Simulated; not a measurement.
# Co3Mo (Pm-3m): reference runs, part 2 of 2

Earlier steps stand in the parts before.

### Step 3. Single point, PBEsol, collinear spin, ferromagnetic start (atoms moved at random, drawn with an rms of 0.05 Å)

input.yaml

```yaml
crystal:
  lattice:
    - [3.5626663367, 0.0, 0.0]
    - [0.0, 3.5626663367, 0.0]
    - [0.0, 0.0, 3.5626663367]
  atoms:
    - { symbol: Mo, position: [-0.005939, 0.000278, -0.007736], spin: 1.0 }
    - { symbol: Co, position: [-0.000625, 0.513203, 0.499622], spin: 2.0 }
    - { symbol: Co, position: [0.500864, -0.004648, 0.486573], spin: 2.0 }
    - { symbol: Co, position: [0.496575, 0.512186, -0.007423], spin: 2.0 }
hamiltonian:
  xc: pbesol
  pseudopotentials: { kind: paw }
magnetization:
  spin_polarized: true
kpoints:
  mp_grid: { grid: [8, 8, 8] }
scf:
  occupations: { method: fermi_dirac, width: 0.05 }
output:
  forces: true
  stress: true
  eigenvalues: true
```

Potentials or basis: built-in PAW.

Started as:

```bash
dft run input.yaml --threads 2 --pin off --max-ram 5632MiB --backend cpu --events-out ev --progress --plain --runs-dir out
```

The program printed:

```text
Warning: RAYON_NUM_THREADS=2 ignored (pool sized by the plan → 2); use --threads N
[... 7 set-up lines as earlier in the session ...]
Crystal: 4 atoms, lattice volume = 45.219 Å³
Basis set: ecut = 420 eV, 895 PW (Γ), exchange–correlation on 48×48×48 points (8 copies of the dense FFT grid, shifted against one another)
Bands: 44, of which v1, the nominal top of the filled ones, is band 33 counted from 1 (32 counted from 0)
Symmetry: 1 space group operations
Space group: P1 (ITA 1), of the structure as read, at distance tolerance 3.6e-5 Å
Magnetic group: BNS 1.1 (UNI 1), of the structure as read, at distance tolerance 3.6e-5 Å
k-points: 260 of 512 (time reversal used)
[... 8 set-up lines as earlier in the session ...]
Starting moments: Σ|m| = 7 μB on 4 of 4 sites
[... 2 set-up lines as earlier in the session ...]
SCF iter   1: F=—  HF=-20178.022223 eV  |F-HF|=—  |Δ(HF+E_count)|=         —  Δρ=2.50e-1 (↑2.50e-1 ↓1.36e-1)  dr2=7.40e0  dr2_m=1.44e1  M=0.958 μB ∫|m|=1.329 μB  β_m=0.30  ethr=3.10e-3  ⟨swp⟩=5.5  Hψ=75817  notcnv=0  defer=36
Mixer restart at iter 1: flushing history
preconditioner: auto → Kerker (q_TF=auto, 2.898 Å⁻¹)  [metal: Δε(μ)=0.005 eV  Ē_g=12.777 eV  σ=0.050 eV  W_gap=0.02  n_scr=18 (ndim 8)  ℏωp=34.5 eV  f_vac=0.000  D(μ)=2.74/eV (n_scr^D=26)]
spin=Collinear: Kerker preconditioning applied to the charge; magnetization (m = ρ↑ − ρ↓) channel mixes plain (no charge-response kernel on spin).
SCF iter   2: F=—  HF=-20175.103415 eV  |F-HF|=—  |Δ(HF+E_count)|=    2.92e0  Δρ=1.40e-1 (↑1.40e-1 ↓1.31e-1)  dr2=3.63e0  dr2_m=7.05e0  M=0.933 μB ∫|m|=1.362 μB  β_m=0.57  ethr=3.10e-3  ⟨swp⟩=2.2  Hψ=39967  notcnv=0  defer=1500
SCF iter   3: F=—  HF=-20177.148468 eV  |F-HF|=—  |Δ(HF+E_count)|=    2.05e0  Δρ=6.63e-2 (↑6.63e-2 ↓2.25e-2)  dr2=9.93e-1  dr2_m=6.12e-1  M=0.689 μB ∫|m|=1.101 μB  β_m=0.57  ethr=3.10e-3  ⟨swp⟩=3.1  Hψ=44490  notcnv=0  defer=1500
SCF iter   4: F=—  HF=-20176.586861 eV  |F-HF|=—  |Δ(HF+E_count)|=   5.62e-1  Δρ=1.32e-2 (↑1.21e-2 ↓1.32e-2)  dr2=3.44e-1  dr2_m=9.01e-4  M=0.659 μB ∫|m|=1.078 μB  β_m=0.68  ethr=1.53e-3  ⟨swp⟩=2.2  Hψ=39834  notcnv=0  defer=1497
[... 43 lines left out ...]
iter 25 did not close the SCF: its close was put off for a magnetic moment that had not settled (scf_convergence_deferred on its scf_iter line)
SCF iter  25: F=-20176.620318 eV  HF=-20176.620318 eV  |F-HF|=1.61e-8  |Δ(HF+E_count)|=   8.38e-9  Δρ=5.41e-6 (↑5.41e-6 ↓2.80e-6)  dr2=1.78e-8  dr2_m=2.45e-9  M=0.515 μB ∫|m|=0.811 μB  β_m=0.98  ethr=1.54e-10  ⟨swp⟩=1.0  Hψ=52654  notcnv=0
SCF iter  26: F=-20176.620318 eV  HF=-20176.620318 eV  |F-HF|=4.39e-8  |Δ(HF+E_count)|=   3.12e-9  Δρ=6.93e-6 (↑4.54e-6 ↓6.93e-6)  dr2=4.77e-8  dr2_m=6.62e-10  M=0.514 μB ∫|m|=0.811 μB  ethr=2.74e-11  ⟨swp⟩=1.0  Hψ=54518  notcnv=0
SCF 2 converged in 26 iterations: F = -20176.620318 eV  dr2 = 4.77e-8
WARN: the starting moments were not kept: 1 of 4 ended reversed and 3 kept their direction, counting a site from 0.1 of the cell's largest site moment. The largest reversed, site 0 (counted from 0, in the order of the report's site_moments_mub), started with +1.0 μB and closes at -8.0e-2 μB in its sphere. The net magnetisation is 5.1e-1 μB in size, at most 0.1 of the 7 μB that the starting moments add up to as vectors. The SCF closed on another magnetic arrangement than the starting moments describe; that does not show which of the two is lower. To try another start: change the starting moments (crystal.atoms[].spin, magnetization.per_species, magnetization.initial_magnetization, or on a non-collinear deck that types none of these the spinor_matrix: blocks that start its atoms; where the total moment is fixed, keep their sum and leave initial_magnetization as it is; typed ones take the place of any that the run laid by itself, positive ones on a crystal's lanthanoids without a Hubbard term where scf.initial_density.shell_occupations: [] is typed); see also scf.mixing.spin_hold.
SCF converged after 16 iterations
Magnetization: 0.5144 μB (32.7572 up, 32.2428 down)
Absolute magnetization: 0.8110 μB (∫|ρ↑−ρ↓|, with the PAW one-centre terms)
Spin contamination: 0.0113 ħ² per cell (⟨S²⟩ above its minimum at these occupations)
Per-site moments (μB) at R_I (Å): [(-0.07984986644827205, 1.0181330523639076), (0.21876969178951794, 1.0181330523639076), (0.2193000301559583, 1.0155135262225063), (0.22010181644780483, 1.0155135262225063)]
Free energy (F): -20176.620318 eV
Harris-Foulkes:  -20176.620318 eV  (|F-HF|=8.35e-9)
Internal energy: -20176.593754 eV  (E = F + TS)
E sigma→0 (E₀):  -20176.607036 eV
Entropy (-TS):   -0.026564 eV (-6.641 meV/atom)
Fermi energy:    20.822203 eV
--- Per-component energies (eV) ---
  E_band       = -685.874440
  E_kinetic    = 1812.847547
  E_local      = -9316.871723  (includes V_loc(G=0)·N_el)
  E_nonlocal   = 1507.267306
  E_hartree    = 3881.950287
  E_xc         = -659.290206
  E_vxc        = -846.872605  (∫ρ·V_xc dr)
  E_paw        = -7590.435832  (= ΣΔE_a)
  E_vpaw       = -1606.144347  (= ΣTr[D̂ρ^β])
  E_aug_tail   = 0.000203  (compensation charges beyond the density's cutoff)
  E_ewald      = -9812.835894
  E_core_change = 0.774557  (= ΣΔE_core)
  E_smearing   = -0.026564  (= −TS)
  E_closure    = 0.000000  (closes the sum)
  Σ components = -20176.620318   (vs F -20176.620318, Δ=0.00e0)
--- Forces (eV/Å), atoms counted from 1 ---
  atom   1  Mo     0.11656469     0.22996126     0.01833426
  atom   2  Co    -0.03772903    -0.36304798    -0.22871051
  atom   3  Co    -0.10983679     0.46278266     0.20148972
  atom   4  Co     0.03100281    -0.32970503     0.00888492
  max |Σ_I F_I| component: 9.09e-6 eV/Å
--- Stress (GPa, compression-positive) ---
       -4.302863      -0.024991       0.006011
       -0.024991      -4.306919       0.295061
        0.006011       0.295061      -4.235785
  P = ⅓ Tr σ = -4.2819 GPa (-42.819 kbar)
--- Band table (eV; the first three rows and the last of 520) ---
  k-point 0 ↑: bands = ["-74.0836", "-74.0356", "-74.0337", "-40.4873", "-37.5847", "-37.5833", "-37.5812", "-37.4948", "-37.4933", "-37.4929", "-37.3484", "-37.3475", "-37.3438", "-14.5806", "-14.5788", "-14.5779", "11.9931", "14.9363", "14.9385", "16.1777", "16.1847", "16.1885", "16.4401", "18.7707", "18.7739", "18.7873", "20.2122", "20.2169", "20.7204", "21.0107", "21.0157", "21.0179", "22.3865", "22.3941", "23.4844", "23.4882", "23.5006", "23.7241", "23.7299", "23.7397", "32.0364", "33.0611", "33.1603", "33.1856"]
  k-point 1 ↑: bands = ["-74.0819", "-74.0371", "-74.0338", "-40.4885", "-37.5801", "-37.5775", "-37.5755", "-37.4978", "-37.4946", "-37.4915", "-37.3556", "-37.3511", "-37.3448", "-14.5926", "-14.5813", "-14.5791", "12.2181", "15.0663", "15.0869", "16.2683", "16.2861", "16.2958", "16.5204", "18.6705", "18.8481", "18.8559", "20.1164", "20.2317", "20.6176", "20.6507", "20.6655", "21.0131", "21.9737", "22.2565", "22.5095", "22.5173", "23.3313", "23.4795", "25.0167", "25.0275", "32.2607", "32.2966", "33.3365", "33.3690"]
  k-point 2 ↑: bands = ["-74.0772", "-74.0415", "-74.0339", "-40.4916", "-37.5687", "-37.5664", "-37.5549", "-37.5032", "-37.4987", "-37.4906", "-37.3740", "-37.3580", "-37.3504", "-14.6268", "-14.5831", "-14.5810", "12.8602", "15.4115", "15.4284", "16.5104", "16.6033", "16.6145", "16.7400", "18.3760", "19.0619", "19.0709", "19.7102", "19.7801", "19.9311", "20.2736", "20.3854", "20.8696", "21.0069", "21.6506", "21.6619", "21.9893", "22.7019", "23.4373", "26.6191", "26.6295", "31.4113", "32.0504", "33.2021", "33.2169"]
  k-point 259 ↓: bands = ["-73.7851", "-73.7832", "-73.7820", "-40.5371", "-37.3543", "-37.3536", "-37.3522", "-37.2935", "-37.1768", "-37.1733", "-37.1724", "-37.0378", "-37.0333", "-14.7051", "-14.7032", "-14.7024", "15.1917", "15.1935", "15.1958", "16.6039", "18.7831", "18.7899", "18.8321", "18.8450", "18.8486", "18.9789", "18.9823", "19.0003", "20.2160", "21.0441", "21.0461", "21.0791", "21.2787", "21.3137", "21.3174", "22.3035", "22.3134", "22.3139", "22.9028", "22.9068", "29.8704", "29.8719", "29.8847", "29.9845"]
```

Run time: 3.7 min. Hardware: 2 threads of AMD EPYC 7R43 (Zen 3), shared host; peak memory 1 GiB.

What came out:

```yaml
Free_energy: -20176.6203 eV
Pressure: -4.3 GPa
Largest_force: 0.517 eV/Å
Band_gap_on_the_k_mesh: none (metal or under the smearing width)
Net_moment: 0.51 μB per cell
Absolute_moment: 0.81 μB per cell
Site_moments: Mo -0.08; Co +0.22 μB
```

Forces on the atoms (eV/Å):
```
Mo   0.117  0.230  0.018
Co  -0.038 -0.363 -0.229
Co  -0.110  0.463  0.201
Co   0.031 -0.330  0.009
```

Caveat: the PAW data sets come from PBE, with cores solved anew for the run's functional, which leaves a small shift of forces and pressure; the starting moments weren't kept.

### Step 4. Single point, PBEsol, collinear spin, ferromagnetic start, 10.63 Å³/atom (volume scaled by 0.94)

input.yaml

```yaml
crystal:
  lattice:
    - [3.4899384534, 0.0, 0.0]
    - [0.0, 3.4899384534, 0.0]
    - [0.0, 0.0, 3.4899384534]
  atoms:
    - { symbol: Mo, position: [0.0, 0.0, 0.0], spin: 1.0 }
    - { symbol: Co, position: [0.0, 0.5, 0.5], spin: 2.0 }
    - { symbol: Co, position: [0.5, 0.0, 0.5], spin: 2.0 }
    - { symbol: Co, position: [0.5, 0.5, 0.0], spin: 2.0 }
hamiltonian:
  xc: pbesol
  pseudopotentials: { kind: paw }
magnetization:
  spin_polarized: true
kpoints:
  mp_grid: { grid: [8, 8, 8] }
scf:
  occupations: { method: fermi_dirac, width: 0.05 }
output:
  forces: true
  stress: true
  eigenvalues: true
  write_density: true
  write_potential: true
  elf: true
  volumetric_format: npy
```

Started as:

```bash
dft run input.yaml --threads 2 --pin off --max-ram 5632MiB --backend cpu --events-out ev --progress --plain --runs-dir out
```

Run time: 42 s. Hardware: 2 threads of AMD EPYC 7R43 (Zen 3), shared host; peak memory 0.76 GiB.

The run converged. Its results:

- Free energy: -20176.5749 eV
- Pressure: 14.3 GPa
- Band gap on the k mesh: none (metal or under the smearing width)
- Net moment: 0.00 μB per cell
- Absolute moment: 0.00 μB per cell

Caveat: the starting moments collapsed, and a magnetic state may lie lower; the PAW data sets come from PBE, with cores solved anew for the run's functional, which leaves a small shift of forces and pressure; the starting moments weren't kept.

### Step 5. Single point, PBEsol, collinear spin, ferromagnetic start, 10.85 Å³/atom (volume scaled by 0.96)

input.yaml: that of step 4 with these lines changed.

```diff
@@ -2,5 +2,5 @@
   lattice:
-    - [3.4899384534, 0.0, 0.0]
-    - [0.0, 3.4899384534, 0.0]
-    - [0.0, 0.0, 3.4899384534]
+    - [3.5145162946, 0.0, 0.0]
+    - [0.0, 3.5145162946, 0.0]
+    - [0.0, 0.0, 3.5145162946]
   atoms:
```

Started as:

```bash
dft run input.yaml --threads 2 --pin off --max-ram 5632MiB --backend cpu --events-out ev --progress --plain --runs-dir out
```

It took 15 s on 2 threads of AMD EPYC 7R43 (Zen 3), shared host; peak memory 0.51 GiB.

Results (log left out):

- Free energy: -20176.6350 eV
- Pressure: 7.2 GPa
- Band gap on the k mesh: none (metal or under the smearing width)
- Net moment: 0.26 μB per cell
- Absolute moment: 0.40 μB per cell
- Site moments: Mo -0.04; Co +0.11 μB

Caveat: the PAW data sets come from PBE, with cores solved anew for the run's functional, which leaves a small shift of forces and pressure; the starting moments weren't kept.

### Step 6. Single point, PBEsol, collinear spin, ferromagnetic start, 11.08 Å³/atom (volume scaled by 0.98)

input.yaml: that of step 5 with these lines changed.

```diff
@@ -2,5 +2,5 @@
   lattice:
-    - [3.5145162946, 0.0, 0.0]
-    - [0.0, 3.5145162946, 0.0]
-    - [0.0, 0.0, 3.5145162946]
+    - [3.5387551039, 0.0, 0.0]
+    - [0.0, 3.5387551039, 0.0]
+    - [0.0, 0.0, 3.5387551039]
   atoms:
```

Potentials or basis: built-in PAW.

Started as:

```bash
dft run input.yaml --threads 2 --pin off --max-ram 5632MiB --backend cpu --events-out ev --progress --plain --runs-dir out
```

Run time: 15 s. Hardware: 2 threads of AMD EPYC 7R43 (Zen 3), shared host; peak memory 0.52 GiB.

Results (log left out):

```
Free energy            : -20176.6573 eV
Pressure               : 0.9 GPa
Band gap on the k mesh : none (metal or under the smearing width)
Net moment             : 0.41 μB per cell
Absolute moment        : 0.63 μB per cell
Site moments           : Mo -0.06; Co +0.17 μB
```

Caveat: the PAW data sets come from PBE, with cores solved anew for the run's functional, which leaves a small shift of forces and pressure; the starting moments weren't kept.

### Step 7. Single point, PBEsol, collinear spin, ferromagnetic start, 11.30 Å³/atom

input.yaml: that of step 6 with these lines changed.

```diff
@@ -2,5 +2,5 @@
   lattice:
-    - [3.5387551039, 0.0, 0.0]
-    - [0.0, 3.5387551039, 0.0]
-    - [0.0, 0.0, 3.5387551039]
+    - [3.5626663367, 0.0, 0.0]
+    - [0.0, 3.5626663367, 0.0]
+    - [0.0, 0.0, 3.5626663367]
   atoms:
@@ -23,5 +23 @@
   eigenvalues: true
-  write_density: true
-  write_potential: true
-  elf: true
-  volumetric_format: npy
```

Started as:

```bash
dft run input.yaml --threads 2 --pin off --max-ram 5632MiB --backend cpu --events-out ev --progress --plain --runs-dir out
```

Wall time 14 s (2 threads of AMD EPYC 7R43 (Zen 3), shared host); peak memory 0.51 GiB.

The run converged. Its results:

- Free energy: -20176.6460 eV
- Pressure: -4.8 GPa
- Band gap on the k mesh: none (metal or under the smearing width)
- Net moment: 0.50 μB per cell
- Absolute moment: 0.79 μB per cell
- Site moments: Mo -0.08; Co +0.21 μB

Caveat: the PAW data sets come from PBE, with cores solved anew for the run's functional, which leaves a small shift of forces and pressure; the starting moments weren't kept.

### Step 8. Single point, PBEsol, collinear spin, ferromagnetic start, 11.53 Å³/atom (volume scaled by 1.02)

input.yaml: that of step 7 with these lines changed.

```diff
@@ -2,5 +2,5 @@
   lattice:
-    - [3.5626663367, 0.0, 0.0]
-    - [0.0, 3.5626663367, 0.0]
-    - [0.0, 0.0, 3.5626663367]
+    - [3.5862608411, 0.0, 0.0]
+    - [0.0, 3.5862608411, 0.0]
+    - [0.0, 0.0, 3.5862608411]
   atoms:
@@ -23 +23,5 @@
   eigenvalues: true
+  write_density: true
+  write_potential: true
+  elf: true
+  volumetric_format: npy
```

Started as:

```bash
dft run input.yaml --threads 2 --pin off --max-ram 5632MiB --backend cpu --events-out ev --progress --plain --runs-dir out
```

Run time: 17 s. Hardware: 2 threads of AMD EPYC 7R43 (Zen 3), shared host; peak memory 0.52 GiB.

Results (log left out):

```
Free energy            : -20176.6046 eV
Pressure               : -9.8 GPa
Band gap on the k mesh : none (metal or under the smearing width)
Net moment             : 0.58 μB per cell
Absolute moment        : 0.93 μB per cell
Site moments           : Mo -0.10; Co +0.25 μB
```

Caveat: the PAW data sets come from PBE, with cores solved anew for the run's functional, which leaves a small shift of forces and pressure; the starting moments weren't kept.

### Step 9. Single point, PBEsol, collinear spin, ferromagnetic start, 11.76 Å³/atom (volume scaled by 1.04)

input.yaml: that of step 8 with these lines changed.

```diff
@@ -2,5 +2,5 @@
   lattice:
-    - [3.5862608411, 0.0, 0.0]
-    - [0.0, 3.5862608411, 0.0]
-    - [0.0, 0.0, 3.5862608411]
+    - [3.6095489017, 0.0, 0.0]
+    - [0.0, 3.6095489017, 0.0]
+    - [0.0, 0.0, 3.6095489017]
   atoms:
@@ -23,5 +23 @@
   eigenvalues: true
-  write_density: true
-  write_potential: true
-  elf: true
-  volumetric_format: npy
```

Potentials or basis: built-in PAW.

Started as:

```bash
dft run input.yaml --threads 2 --pin off --max-ram 5632MiB --backend cpu --events-out ev --progress --plain --runs-dir out
```

The program printed:

```text
Warning: RAYON_NUM_THREADS=2 ignored (pool sized by the plan → 2); use --threads N
[... 1 set-up line as earlier in the session ...]
[... 83 lines left out ...]
  k-point 1 ↑: bands = ["-75.0163", "-74.9788", "-74.9774", "-41.4630", "-38.4979", "-38.4979", "-38.4949", "-38.4279", "-38.4279", "-38.4272", "-38.3014", "-38.2985", "-38.2985", "-15.5475", "-15.5361", "-15.5361", "11.4668", "14.3939", "14.4056", "15.5347", "15.5552", "15.5552", "15.7755", "17.7949", "17.9649", "17.9649", "19.1790", "19.2886", "19.6415", "19.6445", "19.6445", "19.9893", "20.9435", "21.2129", "21.4396", "21.4396", "22.2500", "22.3636", "23.8849", "23.8849", "30.9233", "30.9991", "32.1256", "32.1256"]
  k-point 2 ↑: bands = ["-75.0124", "-74.9825", "-74.9774", "-41.4652", "-38.4883", "-38.4883", "-38.4774", "-38.4313", "-38.4313", "-38.4280", "-38.3161", "-38.3045", "-38.3045", "-15.5763", "-15.5375", "-15.5375", "12.0887", "14.7051", "14.7308", "15.7657", "15.8548", "15.8548", "15.9797", "17.5172", "18.1697", "18.1697", "18.8366", "18.8366", "18.9310", "19.3161", "19.4196", "19.8724", "19.9898", "20.6239", "20.6239", "20.9394", "21.6193", "22.3218", "25.4372", "25.4372", "30.1180", "30.7294", "31.9075", "31.9075"]
  k-point 34 ↓: bands = ["-74.6510", "-74.6510", "-74.6510", "-41.5382", "-38.2035", "-38.2035", "-38.2035", "-38.1307", "-38.0503", "-38.0503", "-38.0503", "-37.9095", "-37.9095", "-15.6785", "-15.6785", "-15.6785", "14.4863", "14.4863", "14.4863", "15.8283", "17.9470", "17.9470", "18.0339", "18.0339", "18.0339", "18.1548", "18.1548", "18.1548", "19.3367", "20.1432", "20.1432", "20.1432", "20.2667", "20.2667", "20.2667", "21.2817", "21.2817", "21.2817", "21.8191", "21.8191", "28.5048", "28.5048", "28.5048", "28.5752"]
```

It took 8.8 s on 2 threads of AMD EPYC 7R43 (Zen 3), shared host; peak memory 0.52 GiB.

Results:

- Free energy: -20176.5363 eV
- Pressure: -14.3 GPa
- Band gap on the k mesh: none (metal or under the smearing width)
- Net moment: 0.64 μB per cell
- Absolute moment: 1.05 μB per cell
- Site moments: Mo -0.12; Co +0.28 μB

Caveat: the PAW data sets come from PBE, with cores solved anew for the run's functional, which leaves a small shift of forces and pressure; the starting moments weren't kept.

### Step 10. Single point, PBEsol, collinear spin, ferromagnetic start, 11.98 Å³/atom (volume scaled by 1.06)

input.yaml: that of step 9 with these lines changed.

```diff
@@ -2,5 +2,5 @@
   lattice:
-    - [3.6095489017, 0.0, 0.0]
-    - [0.0, 3.6095489017, 0.0]
-    - [0.0, 0.0, 3.6095489017]
+    - [3.6325402789, 0.0, 0.0]
+    - [0.0, 3.6325402789, 0.0]
+    - [0.0, 0.0, 3.6325402789]
   atoms:
```

Started as:

```bash
dft run input.yaml --threads 2 --pin off --max-ram 5632MiB --backend cpu --events-out ev --progress --plain --runs-dir out
```

Run time: 9.8 s. Hardware: 2 threads of AMD EPYC 7R43 (Zen 3), shared host; peak memory 0.52 GiB.

The run converged. Its results:

| Property | Result |
| --- | --- |
| Free energy | -20176.4442 eV |
| Pressure | -18.3 GPa |
| Band gap on the k mesh | none (metal or under the smearing width) |
| Net moment | 0.69 μB per cell |
| Absolute moment | 1.16 μB per cell |
| Site moments | Mo -0.13; Co +0.31 μB |

Caveat: the PAW data sets come from PBE, with cores solved anew for the run's functional, which leaves a small shift of forces and pressure; the starting moments weren't kept.

### Step 11. Equation of state, PBEsol, collinear spin, ferromagnetic start

This step only gathers the single runs of the series.

Results:

* Equilibrium volume: 11.11 Å³/atom
* Bulk modulus: 288 GPa
* Pressure derivative of the bulk modulus: 4.6

Energy against volume, from the lowest point:
| volume (Å³/atom) | energy (meV/atom) |
| --- | --- |
| 10.627 | 20.60 |
| 10.853 | 5.59 |
| 11.079 | 0.00 |
| 11.305 | 2.82 |
| 11.531 | 13.17 |
| 11.757 | 30.25 |
| 11.983 | 53.28 |

### Step 12. Overview

| task | cell | gap on the mesh (eV) | pressure (GPa) | moment (μB) |
| --- | --- | --- | --- | --- |
| single point | as given | none | -4.8 | 0.50 |
| single point | atoms moved at random, drawn with an rms of 0.05 Å | none | -4.3 | 0.51 |
| equation of state | as given | - | - | - |

Alike in all rows: level PBEsol; potentials or basis built-in PAW; spin collinear, ferromagnetic start; k mesh 8 × 8 × 8; cutoff (eV) 420; smearing fermi-dirac 0.05 eV.

Caveats: the PAW data sets come from PBE, with cores solved anew for the run's functional, which leaves a small shift of forces and pressure (some runs); the starting moments weren't kept (some runs).

Absolute energies hang on the potentials; compare differences alone.
